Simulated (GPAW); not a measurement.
# NaTiO2 (P1) in GPAW: single point with PBE

Aim: the single point of NaTiO2 with PBE.

Everything below comes from runs of GPAW 26.7.0. Logs are shortened: lines on timing, memory, paths and dates and some standing lists are left out, and cuts for length are marked. The log counts tension as positive stress, the text compression.

### 1 The cell of the first run

The typed cell holds 4 atoms: a = 5.672 Å, b = 5.672 Å, c = 5.672 Å, α = 30.81°, β = 30.81°, γ = 30.81°.

The cell comes from a database or a generator and needn't be the stable form of this composition.

### 2 Single point, PBE (atoms moved at random, drawn with an rms of 0.05 Å)

The input, run.py:

```python
from ase.dft.bandgap import bandgap
from ase.io import read, write
from ase.units import GPa
from gpaw import GPAW, PW

atoms = read('POSCAR')

calc = GPAW(mode=PW(800),
            xc='PBE',
            kpts={'size': (10, 10, 10), 'gamma': True},
            occupations={'name': 'fermi-dirac', 'width': 0.05},
            nbands=29,
            convergence={'density': 1e-05, 'energy': 1e-05},
            maxiter=150,
            txt='gpaw.txt')
atoms.calc = calc
energy = atoms.get_potential_energy()
forces = atoms.get_forces()
stress = atoms.get_stress()
calc.write('gs.gpw')
write('result.traj', atoms)
print(f'Energy: {energy:.6f} eV')
print('Forces (eV/A):')
print(forces.round(4))
print('Stress (GPa):', (stress / GPa).round(3))
print('Fermi level:', round(calc.get_fermi_level(), 4), 'eV')
print(f'Gap: {bandgap(calc)[0]:.4f} eV, direct: {bandgap(calc, direct=True)[0]:.4f} eV')
```

The input, POSCAR:

```
NaTiO2
1.0
    1.5065914500      0.8698309792      5.3990454898
   -1.5065914500      0.8698309792      5.3990454898
    0.0000000000     -1.7396619584      5.3990454898
Ti Na O
1 1 2
Direct
    0.5097630000      0.4821100000      0.5166360000
   -0.0149160000      0.0155060000      0.0017290000
    0.2342050000      0.2289780000      0.2544190000
    0.7803790000      0.7490880000      0.7655580000
```

Potentials or basis: GPAW PAW data sets (gpaw-data 1.2.1), pw.

Started as:

```bash
OMP_NUM_THREADS=1 python run.py
```

gpaw.txt:

```text
__  _  _
 | _ |_)|_||  |
 |__||  | ||/\| - 26.7.0

Input parameters:
  mode=PW(ecut=800.0),
  convergence={'density': 1e-05, 'energy': 1e-05},
  kpts=MonkhorstPack(size=(10, 10, 10), gamma=True),
  maxiter=150,
  nbands=29,
  occupations=Occupations(name='fermi-dirac', width=0.05),
  xc=XC(name='PBE')

Diagonalizing LCAO Hamiltonian
Converting LCAO to pw mode

       O

       Ti

       O

       Na

Atoms  # Å, Bohr magnetons
|   | symbol |         x |         y |         z |    initial magnetic moments |
|---|--------|-----------|-----------|-----------|-----------------------------|
| 0 |     Ti |  0.041662 | -0.036010 |  8.144509 | ( 0.0000,  0.0000,  0.0000) |
| 1 |     Na | -0.045834 | -0.002495 |  0.012520 | ( 0.0000,  0.0000,  0.0000) |
| 2 |      O |  0.007875 | -0.039712 |  3.874366 | ( 0.0000,  0.0000,  0.0000) |
| 3 |      O |  0.047143 | -0.001434 | 12.390944 | ( 0.0000,  0.0000,  0.0000) |

Unit cell  # Å
| periodic |         x |         y |        z |  lengths |    angles |
|----------|-----------|-----------|----------|----------|-----------|
|      yes |  1.506591 |  0.869831 | 5.399045 | 5.672399 | 30.805261 |
|      yes | -1.506591 |  0.869831 | 5.399045 | 5.672399 | 30.805261 |
|      yes |  0.000000 | -1.739662 | 5.399045 | 5.672399 | 30.805261 |

Number of symmetries: 1
Symmetry operations  # r_c * U_cc + t_c -> r_c
|   | kind |            matrix            |
|---|------|------------------------------|
| 0 |  E   |  1, 0, 0,  0, 1, 0,  0, 0, 1 |

BZ-sampling:
  Number of BZ points: 1000
  Number of IBZ points: 504

  Monkhorst-Pack size: [10, 10, 10]
  Monkhorst-Pack shift: [0.05, 0.05, 0.05]

K-points  # in reciprocal-cell coordinates
|     |                                coordinates |     weight |
|-----|--------------------------------------------|------------|
|   0 | (  0.00000000,   0.00000000,   0.00000000) | 0.00100000 |
|   1 | (  0.00000000,   0.00000000,   0.10000000) | 0.00200000 |
|   2 | (  0.00000000,   0.00000000,   0.20000000) | 0.00200000 |
|   3 | (  0.00000000,   0.00000000,   0.30000000) | 0.00200000 |
|   4 | (  0.00000000,   0.00000000,   0.40000000) | 0.00200000 |
|   5 | (  0.00000000,   0.00000000,   0.50000000) | 0.00100000 |
|   6 | (  0.00000000,   0.10000000,  -0.40000000) | 0.00200000 |
|   7 | (  0.00000000,   0.10000000,  -0.30000000) | 0.00200000 |
|   8 | (  0.00000000,   0.10000000,  -0.20000000) | 0.00200000 |
|   9 | (  0.00000000,   0.10000000,  -0.10000000) | 0.00200000 |
| ... |                                            |            |
| 503 | (  0.50000000,   0.50000000,   0.50000000) | 0.00100000 |

Plane wave coefficients: 2198
Cutoff: 800.0 eV

Spin-components: 1 (collinear spins)
Bands:           29
Projectors:      21
Spin-degeneracy: 2
Datatype:        complex128

Parallelization:
  kpt:    1
  domain: 1
  band:   1

Density:
  Valence electrons: 31.0
  Components: 1
  Grid points: [40 40 40]
  Charge: 0.0  # |e|

Potential:
  Grid points: [40 40 40]

species:
  Ti:
    name:    Titanium
    Z:       22.0
    valence: 12
    core:    10
    charge:  0.0  # [|e|]
    compensation charges:
      type: gauss
      rc: 0.38  # [Å]
      lmax: 2
    cutoffs:
      filter: 2.23  # [Å]
      core: 1.02  # [Å]
    projectors
    | kind |    occ | energy [eV] | rcut [Å] |
    |------|--------|-------------|----------|
    |   3s |  2.000 |     -62.623 |    1.270 |
    |   4s |  2.000 |      -4.466 |    1.270 |
    |   3p |  6.000 |     -38.862 |    1.058 |
    |   4p |  0.000 |      -1.466 |    1.058 |
    |   3d |  2.000 |      -4.258 |    1.058 |
    |    d |        |      22.953 |    1.058 |

    Using partial waves for Ti as LCAO basis

  Na:
    name:    Sodium
    Z:       11.0
    valence: 7
    core:    4
    charge:  0.0  # [|e|]
    compensation charges:
      type: gauss
      rc: 0.37  # [Å]
      lmax: 2
    cutoffs:
      filter: 2.17  # [Å]
      core: 2.59  # [Å]
    projectors
    | kind |    occ | energy [eV] | rcut [Å] |
    |------|--------|-------------|----------|
    |   3s |  1.000 |      -2.744 |    1.201 |
    |   2p |  6.000 |     -28.672 |    1.217 |
    |   3p |  0.000 |      -0.743 |    1.217 |
    |    s |        |      24.468 |    1.201 |
    |    d |        |       0.000 |    1.238 |

    Using partial waves for Na as LCAO basis

  O:
    name:    Oxygen
    Z:       8.0
    valence: 6
    core:    2
    charge:  0.0  # [|e|]
    compensation charges:
      type: gauss
      rc: 0.21  # [Å]
      lmax: 2
    cutoffs:
      filter: 1.17  # [Å]
      core: 0.83  # [Å]
    projectors
    | kind |    occ | energy [eV] | rcut [Å] |
    |------|--------|-------------|----------|
    |   2s |  2.000 |     -23.961 |    0.688 |
    |   2p |  4.000 |      -9.029 |    0.598 |
    |    s |        |       3.251 |    0.688 |
    |    p |        |      18.182 |    0.598 |
    |    d |        |       0.000 |    0.619 |

    Using partial waves for O as LCAO basis

Reference energy: -31724.329382  # eV

eigensolver:
  PPCG
  Converge bands: occupied
  niter=2

density mixing:
  MSR1-Mixer
  Pratt-step length: 0.05
  Maximum mixing coefficient: 0.75
  Old densities: 10
  SVD Regularization: 0.005
  Good broyden scale: 1.0
  Trust region scale: 1.0
  Backstep threshold: 4.0
  History deletion threshold: 6.0
  Fourier metric: weight=20.0, sigma=0.015

occupation numbers:
  Fermi-Dirac:
    width: 0.0500  # eV

poisson solver:
  ecut: 6400.0  # eV

xc functional:
  name: PBE with 2 nearest neighbor stencil

convergence criteria:
- Maximum integral of absolute [dens]ity change: 1e-05 electrons / valence electron
- Maximum [total energy] change in last 3 cyles: 1e-05 eV / valence electron
- Maximum integral of absolute [eigenst]ate change: 4e-08 eV^2 / valence electron
maximum number of iterations: 150

SCF iterations
|iter     | |      energy | eigst |  dens |
|---------|-|-------------|-------|-------|
|iter:   1| |  -31.325774 | +0.06 |       |
|iter:   2| |  -30.279840 | -2.17 | -0.94 |
|iter:   3| |  -28.202205 | -1.21 | -1.01 |
|iter:   4| |  -28.143767 | -2.59 | -1.52 |
|iter:   5| |  -28.139281 | -3.06 | -1.73 |
|iter:   6| |  -28.139541 | -3.65 | -2.10 |
|iter:   7| |  -28.139547c| -4.68 | -2.94 |
|iter:   8| |  -28.139531c| -5.46 | -3.19 |
|iter:   9| |  -28.139540c| -6.74 | -3.68 |
|iter:  10| |  -28.139540c| -7.77c| -4.21 |
|iter:  11| |  -28.139540c| -7.86c| -4.97 |
|iter:  12| |  -28.139540c| -8.80c| -5.67c|

Converged in 12 steps
Energy contributions relative to reference atoms: (reference = -31724.329382)

Energy contributions:
  Kinetic:          33.304879
  Coulomb:         -34.624041
  Zero:              0.467048
  External:          0.000000
  Xc:              -27.277780
  Entropy:          -0.019292
  Spinorbit:         0.000000
  ----------------------------
  Free energy:     -28.149186
  Extrapolated:    -28.139540

dipole moment: (3.040256, 1.356742, -4.541092)  # |e|*Ang

Fermi level: 7.927
Eigenvalues  # (at kpt = [0.000, 0.000, 0.000])
| band index |      eig [eV] | occ [0-2] |
|------------|---------------|-----------|
|          0 |       -50.437 |     2.000 |
|        ... |               |           |
|          7 |       -12.542 |     2.000 |
|          8 |       -11.267 |     2.000 |
|          9 |         0.278 |     2.000 |
|         10 |         2.078 |     2.000 |
|         11 |         2.143 |     2.000 |
|         12 |         3.753 |     2.000 |
[... 8 lines left out ...]
|         21 |        13.935 |     0.000 |
|         22 |        16.002 |     0.000 |
|        ... |               |           |
|         28 |        24.401 |     0.000 |

No gap
No difference between direct/indirect transitions

Forces  # eV/Ang
|        x |        y |        z |
|----------|----------|----------|
| -0.14290 |  0.11363 | -0.42393 |  # Ti   0
|  0.20641 | -0.07293 |  0.20322 |  # Na   1
|  0.10547 |  0.10671 |  0.08238 |  # O    2
| -0.16899 | -0.14740 |  0.13835 |  # O    3

Stress tensor  # eV/Ang^3
|         x |         y |         z |
|-----------|-----------|-----------|
|  0.000172 | -0.002141 | -0.004607 |
| -0.002141 |  0.003066 | -0.004215 |
| -0.004607 | -0.004215 | -0.034757 |

# Writing to gs.gpw (mode='')
```

It took 33 min on 1 thread of Arm Neoverse V1, shared host; peak memory 1.1 GiB.

What came out:

| Item | Value |
| --- | --- |
| Free energy | -28.1492 eV |
| Pressure | 1.7 GPa |
| Largest force | 0.462 eV/Å |
| Band gap on the k mesh | none (metal or under the smearing width) |

Forces in eV/Å, atoms in the order of the input:
```
Ti  -0.143  0.114 -0.424
Na   0.206 -0.073  0.203
O    0.105  0.107  0.082
O   -0.169 -0.147  0.138
```

Stress tensor (GPa, compression positive):
```
-0.03  0.34  0.74
 0.34 -0.49  0.68
 0.74  0.68  5.57
```

Caveat: an odd number of electrons without spin polarisation forces a metal; a magnetic or distorted state may lie lower; semilocal functionals often make such compounds metallic where correlation or magnetic order opens a gap, which also shifts bond lengths; the program warned that so skewed a cell can give wrong results.
